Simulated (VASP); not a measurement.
Input of a VASP 6.6.1 run:

File run.py:

```python
from ase.calculators.vasp import Vasp
from ase.dft.bandgap import bandgap
from ase.io import read

atoms = read('GeSe.cif')
calc = Vasp(
    directory='calc',
    xc='rpbe',
    pp='PBE',
    setups='gw',
    prec='Accurate',
    encut=550,
    ediff=1e-07,
    ismear=0,
    sigma=0.02,
    lreal=False,
    lasph=True,
    nelm=80,
    algo='Normal',
    isif=2,
    lwave=False,
    lcharg=True,
    lelf=True,
    lvhar=True,
    kpts=[8, 8, 8],
    gamma=True,
)
atoms.calc = calc

print('energy (eV):', atoms.get_potential_energy())
print('free energy (eV):', atoms.get_potential_energy(force_consistent=True))
print('forces (eV/A):')
print(atoms.get_forces())
print('stress (eV/A^3, Voigt):', atoms.get_stress())
print('Fermi level (eV):', calc.get_fermi_level())
gap, top, bottom = bandgap(calc)
print('band gap (eV):', gap, 'from (spin, k, band)', top, 'to', bottom)
```

The input GeSe.cif:

```cif
data_GeSe
_cell_length_a 3.97175325
_cell_length_b 3.97175325
_cell_length_c 3.97175325
_cell_angle_alpha 60.00000000
_cell_angle_beta 60.00000000
_cell_angle_gamma 60.00000000
_space_group_name_H-M_alt 'P1'
_space_group_name_Hall 'P 1'
_space_group_IT_number 1
loop_
_space_group_symop_operation_xyz
'x,y,z'
loop_
_atom_site_label
_atom_site_type_symbol
_atom_site_symmetry_multiplicity
_atom_site_Wyckoff_symbol
_atom_site_fract_x
_atom_site_fract_y
_atom_site_fract_z
_atom_site_occupancy
Se1 Se 1 a 0.5000000000 0.5000000000 0.5000000000 1
Ge1 Ge 1 a 0.0000000000 0.0000000000 0.0000000000 1
```

Potentials or basis: VASP PAW PBE potentials, release 64 (Se_GW, Ge_d_GW).

Launch:

```bash
$ python run.py
```

Question: What does it give for the pressure?

Answer: 2.9 GPa.

Question: Predict the band gap on the k mesh.

Answer: 0.12 eV, direct.

Caveat: the PAW data sets were made with another functional, which shifts forces and pressure a little. A k mesh can miss the band edges.

Run time: the RPBE single point behind this (2 atoms in its input) took 30 s on one MPI rank of Intel Xeon Platinum 8488C (Sapphire Rapids). The host was shared with other jobs, which can slow a run.
